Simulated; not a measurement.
# LiInO₂: input, output and frames of a trajectory

Computed with DFT PBE, scalar-relativistic, plane waves, PAW. The runs took a 420 eV cutoff, a shifted (0.5, 0.5, 0.5 steps) 2×2×2 mesh and Fermi–Dirac smearing (0.1 eV). The mesh is coarse. No spin polarisation.

16 atoms, starting at 1.04 times the perfect crystal's volume (space group I4_1/amd, the cell as given, not relaxed at this level); Langevin thermostat at 1200 K (friction 0.005 fs⁻¹), fixed cell; 56 steps of 3 fs. The run is short and not equilibrated. The time step is on the long side.

The calculation finished and met its thresholds.

Time: 96 s on 4 threads of Arm Neoverse V1, with other jobs on the host, peak memory 0.57 GiB.

Command:
```bash
dft run input.yaml --threads 4 --pin off --max-ram 5120MiB --backend cpu --events-out ev --progress --plain --runs-dir out
```

Input:
```yaml
crystal:
  lattice:
    - [2.217805935, -2.217805935, -4.7355070535]
    - [2.217805935, -2.217805935, 4.7355070535]
    - [-4.4356118699, -4.4356118699, 0.0]
  atoms:
    - { symbol: Li, position: [0.0, 0.0, 0.5] }
    - { symbol: Li, position: [0.5, 0.5, 0.0] }
    - { symbol: Li, position: [0.5, 0.0, 0.25] }
    - { symbol: Li, position: [0.0, 0.5, 0.75] }
    - { symbol: In, position: [0.5, 0.5, 0.5] }
    - { symbol: In, position: [0.0, 0.0, 0.0] }
    - { symbol: In, position: [0.0, 0.5, 0.25] }
    - { symbol: In, position: [0.5, 0.0, 0.75] }
    - { symbol: O, position: [0.25, 0.75, 0.5] }
    - { symbol: O, position: [0.75, 0.25, 0.0] }
    - { symbol: O, position: [0.75, 0.75, 0.25] }
    - { symbol: O, position: [0.25, 0.25, 0.75] }
    - { symbol: O, position: [0.25, 0.25, 0.25] }
    - { symbol: O, position: [0.75, 0.75, 0.75] }
    - { symbol: O, position: [0.75, 0.25, 0.5] }
    - { symbol: O, position: [0.25, 0.75, 0.0] }
basis:
  ecutwfc: 420
kpoints:
  mp_grid: { grid: [2, 2, 2], shift: [0.5, 0.5, 0.5] }
hamiltonian:
  xc: pbe
scf:
  occupations: { method: fermi_dirac, width: 0.1034 }
  lower_state_search: "off"
  convergence: { dr2_threshold: 1.0e-07 }
output:
  forces: true
  stress: true
md:
  timestep: 3.0
  n_steps: 56
  ensemble: nvt_langevin
  temperature: 1200.0
  initial_velocities: maxwell_boltzmann
  seed: 61572
  friction: 0.005
```

Output (its end):
```
...
md step    56: t =   168.00 fs T =  1209.9 K  F+E_penalty+E_count = -27755.11129333 eV  E_kin = 2.502282 eV  P_inst = 2.4560 GPa (9 SCF iters)
SCF converged after 9 iterations
Free energy (F): -27755.111293 eV
Harris-Foulkes:  -27755.111293 eV  (|F-HF|=3.96e-8)
Internal energy: -27755.111289 eV  (E = F + TS)
E sigma→0 (E₀):  -27755.111291 eV
Entropy (-TS):   -0.000004 eV (-0.000 meV/atom)
Fermi energy:    8.376012 eV
--- Per-component energies (eV) ---
  E_band       = -427.835626
  E_kinetic    = 2468.560209
  E_local      = -7665.139010  (includes V_loc(G=0)·N_el)
  E_nonlocal   = 1736.185456
  E_hartree    = 2908.967564
  E_xc         = -1491.579267
  E_vxc        = -1203.619689  (∫ρ·V_xc dr)
  E_paw        = -17989.445970  (= ΣΔE_a)
  E_vpaw       = -1581.784099  (= ΣTr[D̂ρ^β])
  E_aug_tail   = 0.019486  (compensation charges beyond the density's cutoff)
  E_ewald      = -7722.679757
  E_smearing   = -0.000004  (= −TS)
  E_closure    = -0.000000  (closes the sum)
  Σ components = -27755.111293   (vs F -27755.111293, Δ=0.00e0)
--- Forces (eV/Å), atoms counted from 1 ---
  atom   1  Li    -0.58192809     0.24832937    -0.03597585
  atom   2  Li     0.19081233     0.13050621    -0.09153152
  atom   3  Li    -0.15872053    -0.87529875    -0.24422956
  atom   4  Li     0.22237402    -0.21173035    -0.01561982
  atom   5  In    -0.99493169     0.45708947     0.57962698
  atom   6  In     0.38996646    -0.54448421    -0.66366669
  atom   7  In    -1.31038457    -0.94918290    -0.27536848
  atom   8  In     0.34250281     1.12501595    -0.40290000
  atom   9  O      0.75774391    -0.15681761    -0.48998601
  atom  10  O      0.32532453     0.76230917     0.76425284
  atom  11  O     -0.47794778     0.28182747     0.48143559
  atom  12  O     -0.79254428     0.67288517     0.17628798
  atom  13  O      1.80802445    -0.12592510    -1.45939370
  atom  14  O      1.17918051     0.09106535     1.00489527
  atom  15  O     -2.10486077    -0.54269910     1.31978170
  atom  16  O      1.20528178    -0.36291592    -0.64769172
  max |Σ_I F_I| component: 1.07e-4 eV/Å
--- Stress (GPa, compression-positive) ---
        1.584284      -0.768222       0.565760
       -0.768221      -1.972925       1.097326
        0.565761       1.097327       3.453616
  P = ⅓ Tr σ = 1.0217 GPa (10.217 kbar)
--- MD trajectory: 56 steps, t = 0.0 → 168.0 fs ---
  final state: T = 1209.9 K   F+E_penalty+E_count = -27755.11129333 eV   E_kin = 2.502282 eV
```

Frames along the run (Å, eV/Å; dE is the potential energy from the first frame):

```xyz
16
Lattice="2.218 -2.218 -4.736 2.218 -2.218 4.736 -4.436 -4.436 0.000" Properties=species:S:1:pos:R:3:forces:R:3 pbc="T T T" time_fs=0.00 dE_eV=0.0000 T_K=1125
Li   -2.218   -2.218    0.000    0.000    0.000    0.000
Li    2.218   -2.218    0.000    0.000    0.000    0.000
Li    0.000   -2.218   -2.368    0.000    0.000    0.000
Li   -2.218   -4.436    2.368    0.000    0.000    0.000
In    0.000   -4.436    0.000    0.000    0.000    0.000
In    0.000    0.000    0.000    0.000    0.000    0.000
In    0.000   -2.218    2.368    0.000    0.000    0.000
In   -2.218   -4.436   -2.368    0.000    0.000    0.000
O     0.000   -4.436    2.368    0.000    0.000   -0.912
O     2.218   -2.218   -2.368    0.000    0.000   -0.912
O     2.218   -4.436    0.000    0.000    0.000   -0.912
O    -2.218   -4.436    0.000    0.000    0.000   -0.912
O     0.000   -2.218    0.000    0.000    0.000    0.912
O     0.000   -6.653    0.000    0.000    0.000    0.912
O     0.000   -4.436   -2.368    0.000    0.000    0.912
O     2.218   -2.218    2.368    0.000    0.000    0.912
16
Lattice="2.218 -2.218 -4.736 2.218 -2.218 4.736 -4.436 -4.436 0.000" Properties=species:S:1:pos:R:3:forces:R:3 pbc="T T T" time_fs=12.00 dE_eV=0.8640 T_K=790
Li   -2.130   -2.460    0.322   -0.277    0.826   -0.272
Li    2.205   -2.246    0.021    0.131    0.022   -0.023
Li    0.037   -2.105   -2.419   -0.197   -0.165   -0.007
Li   -1.970   -4.458    2.520   -0.575    0.251    0.029
In    0.013   -4.423    0.004    0.246   -0.379   -0.240
In    0.014   -0.032    0.005   -0.460    1.067    0.107
In    0.000   -2.223    2.342   -0.535    1.175    0.562
In   -2.252   -4.431   -2.357    0.661    0.638   -0.209
O    -0.013   -4.281    2.375    0.177   -2.151   -1.157
O     2.231   -2.097   -2.547   -0.496   -1.012    0.168
O     2.137   -4.554    0.051    0.283    0.863   -0.784
O    -2.144   -4.330    0.079   -0.161   -0.666   -1.502
O     0.008   -2.101   -0.071    0.403   -1.426    1.058
O    -0.030   -6.680   -0.002   -0.388    0.120    1.051
O     0.016   -4.570   -2.395   -0.192    0.642    1.025
O     2.102   -2.197    2.496    1.382    0.196    0.195
16
Lattice="2.218 -2.218 -4.736 2.218 -2.218 4.736 -4.436 -4.436 0.000" Properties=species:S:1:pos:R:3:forces:R:3 pbc="T T T" time_fs=27.00 dE_eV=1.2969 T_K=757
Li   -2.201   -2.520    0.655   -0.092    0.506   -1.306
Li    2.250   -2.423    0.069   -0.031    0.341   -0.120
Li    0.062   -2.045   -2.579   -0.262   -0.206    0.196
Li   -1.797   -4.453    2.775   -0.939    0.193    0.022
In    0.012   -4.428    0.005    0.060   -0.341   -0.226
In    0.046   -0.047    0.013   -0.218    1.415   -0.570
In   -0.008   -2.204    2.320    0.022    0.693    0.693
In   -2.274   -4.411   -2.349    0.729    0.641    0.246
O     0.004   -4.318    2.300    0.561   -1.310   -0.963
O     2.220   -2.043   -2.709   -0.821   -1.383    1.878
O     2.114   -4.634    0.007    0.217    1.073   -0.431
O    -2.066   -4.285   -0.013   -1.092   -0.292   -1.440
O     0.066   -2.053   -0.001    0.550   -2.574    1.158
O    -0.210   -6.685    0.106    0.228    0.273    0.584
O     0.010   -4.689   -2.301    0.129    0.923    1.086
O     2.108   -2.132    2.647    0.960    0.049   -0.807
16
Lattice="2.218 -2.218 -4.736 2.218 -2.218 4.736 -4.436 -4.436 0.000" Properties=species:S:1:pos:R:3:forces:R:3 pbc="T T T" time_fs=39.00 dE_eV=0.4797 T_K=1144
Li   -2.315   -2.507    0.680    0.347    0.182   -0.730
Li    2.278   -2.503    0.090   -0.464    0.303   -0.220
Li   -0.040   -2.105   -2.655    0.110   -0.188    0.211
Li   -1.818   -4.479    3.071   -0.363    0.249   -0.598
In    0.004   -4.444    0.016   -0.170    0.060   -0.264
In    0.091   -0.053   -0.006   -0.623   -0.508    0.982
In   -0.007   -2.190    2.306    0.334    0.073    1.263
In   -2.262   -4.399   -2.345    0.244   -0.431    0.171
O     0.102   -4.473    2.155   -0.015    0.649    0.305
O     2.120   -2.125   -2.663   -0.432   -0.843    0.671
O     2.170   -4.631   -0.078    0.193    0.427   -0.342
O    -2.126   -4.315   -0.218   -0.942    0.444    0.126
O     0.192   -2.229    0.158    0.093   -0.187    0.467
O    -0.332   -6.634    0.251    1.183   -0.396   -0.446
O     0.008   -4.654   -2.153    0.365    0.186   -0.518
O     2.165   -2.077    2.705    0.140   -0.021   -1.077
16
Lattice="2.218 -2.218 -4.736 2.218 -2.218 4.736 -4.436 -4.436 0.000" Properties=species:S:1:pos:R:3:forces:R:3 pbc="T T T" time_fs=51.00 dE_eV=1.5796 T_K=755
Li   -2.393   -2.457    0.525    0.572    0.294   -0.134
Li    2.216   -2.479    0.107    0.035    0.053   -0.164
Li   -0.150   -2.248   -2.727    0.883    0.043    0.196
Li   -1.892   -4.458    3.274   -0.318    0.068   -1.242
In   -0.021   -4.449    0.018   -0.219    0.151   -0.870
In    0.135   -0.068   -0.013   -2.277   -1.105    1.271
In    0.008   -2.191    2.303    0.397   -0.027    3.007
In   -2.242   -4.391   -2.338   -0.247   -1.336   -1.781
O     0.215   -4.560    2.012   -0.253    1.215    2.066
O     1.991   -2.248   -2.568    0.097    0.311   -0.575
O     2.256   -4.615   -0.219    0.051   -0.203    0.265
O    -2.272   -4.326   -0.392    0.857    0.762    3.259
O     0.284   -2.402    0.349   -0.186    1.496   -1.932
O    -0.315   -6.569    0.340    0.951   -1.459   -1.542
O     0.039   -4.592   -2.058   -0.226   -0.408   -1.572
O     2.209   -2.046    2.652   -0.117    0.143   -0.254
16
Lattice="2.218 -2.218 -4.736 2.218 -2.218 4.736 -4.436 -4.436 0.000" Properties=species:S:1:pos:R:3:forces:R:3 pbc="T T T" time_fs=66.00 dE_eV=1.1202 T_K=1030
Li   -2.358   -2.331    0.219    0.314    0.354    0.000
Li    2.215   -2.491    0.034    0.227   -0.032    0.002
Li   -0.044   -2.384   -2.827    0.424    0.180    0.298
Li   -1.976   -4.376    3.163   -0.209   -0.393   -1.323
In   -0.061   -4.459    0.024   -0.140    0.336   -0.258
In    0.148   -0.094   -0.002   -2.617   -0.858    0.495
In    0.033   -2.184    2.336    0.553   -0.661    2.473
In   -2.220   -4.407   -2.344   -0.636   -0.970   -0.865
O     0.303   -4.555    2.052   -0.465    0.531    1.088
O     1.889   -2.325   -2.482    0.471    1.271   -0.653
O     2.410   -4.643   -0.283   -0.747   -0.241    0.977
O    -2.350   -4.194   -0.286    2.421    0.202    0.968
O     0.344   -2.441    0.408   -0.278    1.373   -2.535
O    -0.121   -6.609    0.231    0.264   -0.862   -0.353
O     0.024   -4.598   -2.095   -0.294   -0.437   -0.542
O     2.221   -2.023    2.565    0.713    0.207    0.230
16
Lattice="2.218 -2.218 -4.736 2.218 -2.218 4.736 -4.436 -4.436 0.000" Properties=species:S:1:pos:R:3:forces:R:3 pbc="T T T" time_fs=78.00 dE_eV=0.3927 T_K=1334
Li   -2.259   -2.254   -0.002   -0.023    0.455   -0.103
Li    2.250   -2.478   -0.030    0.170    0.061    0.055
Li    0.133   -2.380   -2.890   -0.971    0.096    0.378
Li   -1.987   -4.370    2.804   -0.094   -0.492   -0.352
In   -0.086   -4.475    0.026    0.214    0.254    0.121
In    0.122   -0.104    0.020    0.743    0.019   -0.437
In    0.055   -2.184    2.380    0.690   -0.563   -0.122
In   -2.225   -4.441   -2.379    0.180   -0.122   -0.024
O     0.310   -4.495    2.174   -0.357    0.107   -0.557
O     1.873   -2.209   -2.479    1.188   -0.223   -0.168
O     2.485   -4.672   -0.254   -1.567    0.229    0.597
O    -2.199   -4.056   -0.056    0.373   -1.354   -0.808
O     0.364   -2.296    0.239   -0.433    0.151    0.269
O     0.037   -6.756    0.051   -0.354    0.954    0.649
O     0.009   -4.681   -2.148    0.164    0.356    0.166
O     2.298   -2.011    2.493    0.079    0.070    0.336
16
Lattice="2.218 -2.218 -4.736 2.218 -2.218 4.736 -4.436 -4.436 0.000" Properties=species:S:1:pos:R:3:forces:R:3 pbc="T T T" time_fs=90.00 dE_eV=1.6026 T_K=937
Li   -2.136   -2.110   -0.172   -0.292   -0.732   -0.115
Li    2.267   -2.446   -0.083    0.012    0.110    0.000
Li    0.092   -2.288   -2.926   -0.423   -0.074    0.652
Li   -2.030   -4.386    2.362    0.050   -0.252    0.126
In   -0.114   -4.494    0.028    2.416   -0.486   -0.702
In    0.106   -0.108    0.040    1.731    1.469   -0.863
In    0.083   -2.196    2.411    0.110   -0.306   -0.646
In   -2.233   -4.473   -2.420    1.976    0.996   -0.157
O     0.296   -4.401    2.248    0.058   -0.307   -0.920
O     1.975   -2.098   -2.528    0.449   -1.808    0.228
O     2.464   -4.680   -0.160   -1.536    1.153   -0.303
O    -2.005   -4.014    0.141   -2.290   -0.864   -0.908
O     0.329   -2.149    0.089    0.213   -1.176    1.202
O     0.197   -6.807   -0.115   -0.989    1.248    1.394
O     0.034   -4.738   -2.235    0.092    1.279    0.914
O     2.419   -1.970    2.468   -1.577   -0.251    0.098
16
Lattice="2.218 -2.218 -4.736 2.218 -2.218 4.736 -4.436 -4.436 0.000" Properties=species:S:1:pos:R:3:forces:R:3 pbc="T T T" time_fs=102.00 dE_eV=2.1063 T_K=695
Li   -2.110   -2.041   -0.305   -0.260   -0.971    0.161
Li    2.259   -2.409   -0.130   -0.164   -0.029   -0.023
Li   -0.001   -2.207   -2.875    0.097   -0.321    0.562
Li   -2.026   -4.441    2.031   -0.146    0.423    1.079
In   -0.116   -4.524    0.015    3.006   -0.349   -1.252
In    0.121   -0.108    0.035    0.834    2.376   -0.976
In    0.113   -2.202    2.431   -0.562    0.320   -0.629
In   -2.234   -4.502   -2.455    2.148    0.923   -0.324
O     0.279   -4.303    2.254    0.191   -0.955   -0.660
O     2.121   -2.151   -2.565   -0.156   -1.118    0.623
O     2.354   -4.614   -0.052   -0.314    1.299   -0.901
O    -1.994   -4.062    0.246   -2.313   -0.542   -1.615
O     0.290   -2.094    0.043    0.342   -1.810    0.920
O     0.322   -6.750   -0.168   -1.456    0.496    1.951
O     0.059   -4.707   -2.238   -0.347    1.119    0.979
O     2.410   -1.897    2.446   -0.901   -0.861    0.104
16
Lattice="2.218 -2.218 -4.736 2.218 -2.218 4.736 -4.436 -4.436 0.000" Properties=species:S:1:pos:R:3:forces:R:3 pbc="T T T" time_fs=117.00 dE_eV=0.9885 T_K=1059
Li   -2.136   -2.177   -0.374   -0.098   -0.159    0.395
Li    2.211   -2.337   -0.193   -0.197   -0.266    0.139
Li   -0.112   -2.199   -2.621    0.701   -0.425   -0.162
Li   -2.001   -4.384    1.995   -0.290    0.133    0.826
In   -0.064   -4.561   -0.054    0.902    1.600    0.551
In    0.152   -0.084    0.016   -0.672    0.533   -0.515
In    0.137   -2.217    2.443   -0.560    0.732   -0.631
In   -2.201   -4.529   -2.485    0.781    0.402   -0.082
O     0.269   -4.265    2.202   -0.767   -1.449    0.027
O     2.269   -2.305   -2.523   -0.469    0.952    0.246
O     2.252   -4.431   -0.020    0.991    0.127   -0.952
O    -2.183   -4.221    0.156    0.689   -0.416   -1.559
O     0.279   -2.205    0.115   -0.555   -0.068    0.219
O     0.332   -6.606    0.006   -1.025   -1.059    1.336
O    -0.004   -4.523   -2.131   -0.232    0.238   -0.577
O     2.337   -1.907    2.419    0.799   -0.875    0.739
16
Lattice="2.218 -2.218 -4.736 2.218 -2.218 4.736 -4.436 -4.436 0.000" Properties=species:S:1:pos:R:3:forces:R:3 pbc="T T T" time_fs=129.00 dE_eV=0.8973 T_K=1259
Li   -2.133   -2.395   -0.445    0.001    0.223    0.422
Li    2.102   -2.267   -0.222    0.089   -0.317    0.248
Li   -0.117   -2.260   -2.400    0.560   -0.243   -0.374
Li   -2.006   -4.292    2.193   -0.258   -0.424   -0.166
In   -0.003   -4.573   -0.098    0.482    1.768    2.741
In    0.154   -0.072   -0.012   -1.835   -0.163    0.058
In    0.145   -2.210    2.450   -0.095   -0.108   -0.692
In   -2.168   -4.542   -2.508   -0.511    0.385    2.157
O     0.243   -4.374    2.179   -1.167   -0.148    0.622
O     2.337   -2.304   -2.443   -0.280    0.904   -0.311
O     2.268   -4.328   -0.049    0.995   -0.366   -0.974
O    -2.252   -4.339   -0.056    1.385   -0.234   -0.485
O     0.183   -2.327    0.218   -0.668    1.004   -0.198
O     0.209   -6.571    0.258    0.026   -1.521   -1.915
O    -0.088   -4.345   -2.052    0.940   -0.368   -2.083
O     2.339   -2.024    2.452    0.336   -0.392    0.948
16
Lattice="2.218 -2.218 -4.736 2.218 -2.218 4.736 -4.436 -4.436 0.000" Properties=species:S:1:pos:R:3:forces:R:3 pbc="T T T" time_fs=141.00 dE_eV=1.0272 T_K=1171
Li   -2.107   -2.558   -0.522    0.199    0.433    0.417
Li    2.040   -2.318   -0.194    0.388    0.029    0.167
Li   -0.022   -2.346   -2.241    0.050    0.492   -0.479
Li   -1.995   -4.206    2.365   -0.149   -0.702   -0.334
In    0.065   -4.585   -0.123    0.121    0.740    2.859
In    0.129   -0.060   -0.042   -0.697   -0.262    0.633
In    0.161   -2.195    2.438    0.225   -0.275   -1.084
In   -2.138   -4.555   -2.498   -0.552    0.635    2.868
O     0.136   -4.482    2.189   -0.573    0.783    0.460
O     2.355   -2.235   -2.399    0.117   -0.453   -0.768
O     2.360   -4.317   -0.158   -0.245   -0.434   -0.238
O    -2.192   -4.474   -0.313    0.257   -0.128    0.837
O     0.049   -2.382    0.279   -0.078    1.103   -0.465
O     0.055   -6.655    0.317    0.396   -0.489   -3.791
O    -0.054   -4.181   -2.087    1.484   -1.273   -1.262
O     2.384   -2.151    2.546   -0.944   -0.198    0.181
16
Lattice="2.218 -2.218 -4.736 2.218 -2.218 4.736 -4.436 -4.436 0.000" Properties=species:S:1:pos:R:3:forces:R:3 pbc="T T T" time_fs=156.00 dE_eV=1.3163 T_K=1114
Li   -2.011   -2.640   -0.456    0.025    0.435    0.236
Li    2.138   -2.339   -0.108    0.680    0.189   -0.038
Li    0.133   -2.276   -2.163   -0.098    0.525   -0.402
Li   -2.033   -4.255    2.399   -0.004   -0.618   -0.005
In    0.145   -4.587   -0.130   -0.254    0.315    1.414
In    0.080   -0.054   -0.048    0.804   -0.566    1.809
In    0.185   -2.190    2.395   -0.289   -0.500   -1.077
In   -2.103   -4.566   -2.465   -0.265    1.493   -1.989
O    -0.052   -4.561    2.233    0.309    0.459   -0.249
O     2.418   -2.207   -2.527    0.351   -0.622   -0.934
O     2.461   -4.368   -0.293   -2.458   -0.104    1.074
O    -2.087   -4.670   -0.470   -0.200    0.340    2.761
O    -0.176   -2.376    0.356    0.967    0.174   -1.567
O    -0.133   -6.760    0.048    0.943    0.764    0.378
O     0.171   -4.080   -2.252   -0.307   -1.605    0.699
O     2.351   -2.256    2.677   -0.203   -0.680   -2.111
16
Lattice="2.218 -2.218 -4.736 2.218 -2.218 4.736 -4.436 -4.436 0.000" Properties=species:S:1:pos:R:3:forces:R:3 pbc="T T T" time_fs=168.00 dE_eV=1.1976 T_K=1210
Li   -1.924   -2.647   -0.316   -0.582    0.248   -0.036
Li    2.338   -2.310    0.013    0.191    0.131   -0.092
Li    0.239   -2.087   -2.231   -0.159   -0.875   -0.244
Li   -2.117   -4.447    2.477    0.222   -0.212   -0.016
In    0.220   -4.587   -0.121   -0.995    0.457    0.580
In    0.044   -0.073   -0.035    0.390   -0.544   -0.664
In    0.207   -2.192    2.332   -1.310   -0.949   -0.275
In   -2.075   -4.550   -2.464    0.343    1.125   -0.403
O    -0.164   -4.603    2.248    0.758   -0.157   -0.490
O     2.466   -2.242   -2.731    0.325    0.762    0.764
O     2.331   -4.414   -0.267   -0.478    0.282    0.481
O    -2.034   -4.762   -0.350   -0.793    0.673    0.176
O    -0.266   -2.340    0.303    1.808   -0.126   -1.459
O    -0.185   -6.761   -0.159    1.179    0.091    1.005
O     0.329   -4.126   -2.354   -2.105   -0.543    1.320
O     2.248   -2.394    2.576    1.205   -0.363   -0.648
```